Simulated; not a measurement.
A plane-wave DFT run (scalar-relativistic PAW potentials unless the input names others): input and command.

```yaml
crystal:
  lattice:
    - [4.2497802178, 0.0, 0.0]
    - [-2.1248901089, 3.6804176291, 0.0]
    - [0.0, 0.0, 4.77949609]
  atoms:
    - { symbol: Sr, position: [0.0, 0.0, 0.0] }
    - { symbol: Al, position: [0.66666667, 0.33333333, 0.5] }
    - { symbol: Si, position: [0.33333333, 0.66666667, 0.5] }
basis:
  ecutwfc: 420
kpoints:
  mp_grid: { grid: [12, 12, 10] }
hamiltonian:
  xc: pbe
scf:
  occupations: { method: gaussian, width: 0.1 }
  max_iter: 100
output:
  forces: true
  EIGENVALUES: true
  stress: true
relax:
  adjacent_minimum: "off"
  f_tol: 0.01
  max_steps: 80
  cell: { stress_tol: 0.05 }
```

```bash
dft run input.yaml --threads 1 --pin off --max-ram 2560MiB --backend cpu --events-out ev --progress --plain --runs-dir out
```

**Question.** Will this input run?

**Answer.** The program refuses it, because of a misspelt key (the key output.eigenvalues typed as EIGENVALUES). With the key spelt rightly it is accepted.

Abridged log:
```
Error: YAML parse error: error: line 21 column 3: unknown field `EIGENVALUES`, expected one of write_density, write_potential, write_potential_components, volumetric_format, write_bands, fatbands, populations, hubbard, elf, band_densities, bader, dos, optics, efg, charged_corrections, wannier, polarization, topological_invariants, transmission, current_voltage, crpa, pair_interaction, rpa_energy, embedding, core_levels, xc_energy_on_converged_density, boltztrap, local_orbitals, orbitals, eigenstates, states_by_energy, atomic_orbital_hamiltonian, active_space, given_orbital_levels, support_matr ...
  --> <input>:21:3
   |
19 | output:
20 |   forces: true
21 |   EIGENVALUES: true
   |   ^ unknown field `EIGENVALUES`, expected one of write_density, write_potential, write_potential_components, volumetric_format, write_bands, fatbands, populations, hubbard, elf, band_densities, bader, dos, optics, efg, charged_corrections, wannier, polarization, topological_invariants, transmission, current_voltage, crpa, pair_interaction, rpa_energy, embedding, core_levels, xc_energy_on_converged_density, boltztrap, local_orbitals, orbitals, eigenstates, states_by_energy, atomic_orbital_hamiltonian, active_space, given_orbital_levels, support_matrices, forces, stress, cutoff_correction,  ...
22 |   stress: true
23 | relax:
   |
```